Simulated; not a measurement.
**KMnF3 (Pm-3m): energies of magnetic orders**

The task here is to estimate one member of a computed series from the others.

Method: DFT PBE, scalar-relativistic, plane waves, PAW.

### The system as given

The structure is cubic, space group Pm-3m (No. 221). The conventional cell has a = 4.252 Å, b = 4.252 Å, c = 4.252 Å, α = 90.00°, β = 90.00°, γ = 90.00°. K (site symmetry m-3m) has 12 F at 3.01 Å as nearest neighbours. Mn (site symmetry m-3m) has 6 F at 2.13 Å as nearest neighbours. Around F (site symmetry 4/mmm) lie 2 Mn at 2.13 Å and 4 K at 3.01 Å.

As a file:

```
CELL_PARAMETERS angstrom
4.25222 0.00000 0.00000
0.00000 4.25222 0.00000
0.00000 0.00000 4.25222
ATOMIC_POSITIONS crystal
K 0.50000 0.50000 0.50000
Mn 0.00000 0.00000 0.00000
F 0.50000 0.00000 0.00000
F 0.00000 0.50000 0.00000
F 0.00000 0.00000 0.50000
```

An earlier run at PBE left this cell at 15.377 Å³/atom and 0.00 GPa (8×8×8 mesh).

Set-up of the first run:

Contents of input.yaml:

```yaml
crystal:
  lattice:
    - [0.0, 4.2522168527, 4.2522168527]
    - [4.2522168527, 0.0, 4.2522168527]
    - [4.2522168527, 4.2522168527, 0.0]
  atoms:
    - { symbol: K, position: [0.25, 0.25, 0.25] }
    - { symbol: Mn, position: [0.0, 0.0, 0.0], spin: 5.0 }
    - { symbol: F, position: [-0.25, 0.25, 0.25] }
    - { symbol: F, position: [0.25, -0.25, 0.25] }
    - { symbol: F, position: [0.25, 0.25, -0.25] }
    - { symbol: K, position: [0.75, 0.75, 0.75] }
    - { symbol: Mn, position: [0.5, 0.5, 0.5], spin: -5.0 }
    - { symbol: F, position: [0.25, 0.75, 0.75] }
    - { symbol: F, position: [0.75, 0.25, 0.75] }
    - { symbol: F, position: [0.75, 0.75, 0.25] }
basis:
  ecutwfc: 420
  ecutrho_ratio: 4
kpoints:
  mp_grid: { grid: [6, 6, 6] }
hamiltonian:
  xc: pbe
scf:
  occupations: { method: gaussian, width: 0.05 }
  lower_state_search: "off"
output:
  forces: true
  stress: true
  eigenvalues: true
  populations: true
magnetization:
  spin_polarized: true
```

Launch:

```console
> dft run input.yaml --threads 2 --pin off --max-ram 5120MiB --backend cpu --events-out ev --progress --plain --runs-dir out
```

Steps of the session up to this table: Antiferromagnetic, propagation vector (1/2, 1/2, 1/2); Antiferromagnetic, propagation vector (0, 1/2, 1/2); Antiferromagnetic, propagation vector (0, 0, 1/2); No spin polarisation.

One table of the session follows, with a row left open; its other results are not shown here.

It belongs to the step «The orders side by side». 

| order | above the lowest (meV/atom) | largest moment (μB) | pressure (GPa) | gap on the mesh (eV) |
| --- | --- | --- | --- | --- |
| ferromagnetic | 14.3 | 4.20 | 0.0 | 1.33 |
| antiferromagnetic, propagation vector (1/2, 1/2, 1/2) | 0.0 | 4.14 | -0.6 | 2.51 |
| antiferromagnetic, propagation vector (0, 1/2, 1/2) | ? | ? | ? | ? |
| antiferromagnetic, propagation vector (0, 0, 1/2) | 9.1 | 4.18 | -0.2 | 1.57 |
| no spin polarisation | 623.9 | 0.00 | -9.4 | 0.00 |

Estimate the missing values for antiferromagnetic, propagation vector (0, 1/2, 1/2).

As computed: above the lowest (meV/atom): 4.4; largest moment (μB): 4.16; pressure (GPa): -0.4; gap on the mesh (eV): 1.97. In the column «above the lowest (meV/atom)» it lies between antiferromagnetic, propagation vector (1/2, 1/2, 1/2) (0.0) and antiferromagnetic, propagation vector (0, 0, 1/2) (9.1).

The first row is the run of the earlier session that started with parallel moments (-1573.2325 eV/atom).

Limits of these values: Only these orders were tried, at zero temperature; the one found in experiment may not be among them.

Wall time of the runs, where recorded: PBE single point (5 runs, 5 to 10 atoms), 1.1 to 14 s each; PBE cell relaxation (10 atoms), 21 s. They ran on 2 threads of AMD EPYC 9R45 (Zen 5). Each time covers all that its run computed. The hosts were shared, so the times are rough. The program was a development build.
